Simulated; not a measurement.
Theory: DFT r2SCAN, scalar-relativistic, plane waves, PAW. Settings: cutoff 500 eV, Γ-centred meshes no coarser than 0.19 Å⁻¹ for metals and 0.3 Å⁻¹ for insulators (2π included), Gaussian smearing.

These are static lattice energies at zero pressure. Only the structures computed here compete, so a lower one can exist. For metals, differences of a few meV/atom aren't resolved. No run is spin-polarised.

4 distinct structures were compared, and only named types are asked about.

Question: Which is lower for CdAg, the CuPt (L1_1) or the caesium chloride structure, and by how much?

Answer: The caesium chloride structure, by 26 meV/atom. It takes 18.7 Å³/atom against 18.8.

Question: Which is lower for CdAg, the caesium chloride or the rock salt structure, and by how much?

Answer: The caesium chloride structure, by 273 meV/atom. It takes 18.7 Å³/atom against 22.0.

Question: Which is lower for CdAg, the rock salt or the CuPt (L1_1) structure, and by how much?

Answer: The CuPt (L1_1) structure, by 247 meV/atom. It takes 18.8 Å³/atom against 22.0.

Timing: 8 of the runs behind this (r2SCAN cell relaxation) took 5.8 s to 13 min of wall time each (median 81 s), on 1 to 2 threads of various AMD EPYC and Arm Neoverse processors (where recorded). Some hosts were shared, and the program was a development build.
